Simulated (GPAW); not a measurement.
Crystal: Y.

```
Y
1.0
     3.64740    0.00000    0.00000
    -1.82370    3.15874    0.00000
     0.00000    0.00000    5.73060
Y
2
Direct
  0.66667 0.33333 0.75000
  0.33333 0.66667 0.25000
```

```yaml
Program: GPAW 26.7.0
Task: relaxation of cell and atoms
Functional: PBE
Dispersion: D3
Potentials_or_basis: GPAW PAW data sets (gpaw-data 1.2.1)
Cutoff: 600 eV
Basis: pw
k_mesh: 6 × 6 × 4
Occupations: fermi-dirac, width 0.05 eV
Spin: no spin polarisation
```

At the start: pressure -1.7 GPa; volume 33.01 Å³/atom.

Where does the relaxation end?

Over 6 steps the energy falls by 8.7 meV/atom and the volume is 31.68 Å³/atom (-4.0 %); space group P6_3/mmc (No. 194, to 0.05 Å).

The path:
```csv
step,energy change (eV),largest force (eV/Å),pressure (GPa),volume (Å³)
1,0.0000,0.0000,-1.68,66.02
2,-0.0050,0.0001,-1.40,65.54
3,-0.0163,0.0000,0.11,63.12
4,-0.0165,0.0001,0.07,63.19
5,-0.0172,0.0000,-0.06,63.38
6,-0.0175,0.0000,-0.04,63.36
```

Final structure:
```
Y
1.0
     3.61840    0.00000    0.00000
    -1.80920    3.13362    0.00000
     0.00000    0.00000    5.58818
Y
2
Direct
  0.66667 0.33333 0.75000
  0.33333 0.66667 0.25000
```

Caveat: the real-space grid changes only in steps as the cell moves; pairwise dispersion overbinds metals, which lowers pressure and volume.

Run time: the PBE+D3 cell relaxation behind this (2 atoms in its input) needed 2.7 min on one thread of Arm Neoverse N1. The host was shared, so the time is rough.
